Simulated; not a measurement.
# CdCO3: the cell at several levels of theory

One table from this session's results is given with a row withheld; the runs are named, their logs left out.

Code: an electronic-structure code. PAW datasets, plane waves, zero pressure. (Simulation; spin polarisation is off.)

### Starting point

The symmetry is R-3c (No. 167, trigonal); conventional cell a = 4.920 Å, c = 16.298 Å, 11.39 Å³ an atom. Around Cd lie 6 O at 2.29 Å; around C lie 3 O at 1.29 Å; around O lie 1 C at 1.29 Å.

As a file:

Space group R-3c:H (No. 167). a = 4.920 Å, b = 4.920 Å, c = 16.298 Å, α = 90.00°, β = 90.00°, γ = 120.00°
```
atom  site  symmetry       x       y       z
  Cd    6b       -3.  0.0000  0.0000  0.0000
   C    6a        32  0.0000  0.0000  0.2500
   O   18e        .2  0.2614  0.0000  0.2500
```

Set-up of the first run:

input.yaml reads:

```yaml
crystal:
  lattice:
    - [2.4602, 1.4203971323, 5.4326666667]
    - [-2.4602, 1.4203971323, 5.4326666667]
    - [0.0, -2.8407942645, 5.4326666667]
  atoms:
    - { symbol: Cd, position: [0.0, 0.0, 0.0] }
    - { symbol: Cd, position: [0.5, 0.5, 0.5] }
    - { symbol: C, position: [0.25, 0.25, 0.25] }
    - { symbol: C, position: [0.75, 0.75, 0.75] }
    - { symbol: O, position: [0.5114, 0.9886, 0.25] }
    - { symbol: O, position: [0.25, 0.5114, 0.9886] }
    - { symbol: O, position: [0.9886, 0.25, 0.5114] }
    - { symbol: O, position: [0.4886, 0.0114, 0.75] }
    - { symbol: O, position: [0.75, 0.4886, 0.0114] }
    - { symbol: O, position: [0.0114, 0.75, 0.4886] }
kpoints:
  mp_grid: { grid: [6, 6, 6] }
hamiltonian:
  xc: pbe
  pseudopotentials: { paw: { folder: soft_1 } }
scf:
  occupations: { method: fermi_dirac, width: 0.02 }
relax:
  f_tol: 0.005
  cell: {}
output:
  write_density: true
  write_potential: true
  elf: true
  volumetric_format: npy
```

Command:

```
$ dft run input.yaml --threads 4 --pin off --max-ram 7372MiB --backend cpu --events-out ev --progress --plain --runs-dir out
```

Among the steps run: Relaxing with PBE; Relaxing with r2SCAN; PBEsol: cell and atoms; Relaxation with LDA.

One table of the session follows, with a row left open; its other results are not shown here.

```
 level  a (Å)   c (Å)  volume (Å³/atom)
   PBE  4.999  16.637            12.002
r2SCAN  4.945  16.300            11.505
PBEsol      ?       ?                 ?
   LDA  4.900  15.743            10.910
```

**Question.** Estimate the row for PBEsol.

**Answer.** a (Å): 4.942; c (Å): 16.193; volume (Å³/atom): 11.417. In the column «a (Å)» it lies between LDA (4.900) and r2SCAN (4.945).

In words: From the start to the first minimum the volume moved by +5.4 %. LDA gives the smallest cell and PBE the largest; they differ by 10.0 % in volume, a mean of 3.2 % in length.

To keep in mind: Warnings in the runs' records: pseudo functional mismatch.

Wall times with 10 atoms in the input: PBEsol relaxation, 12 s; LDA relaxation, 13 s; PBE relaxation, 16 s; r2SCAN relaxation, 18 s. They ran on 4 threads of Intel Xeon 6975P-C (Granite Rapids). Each time covers all that its run computed. The hosts were shared, and the program was a development build.
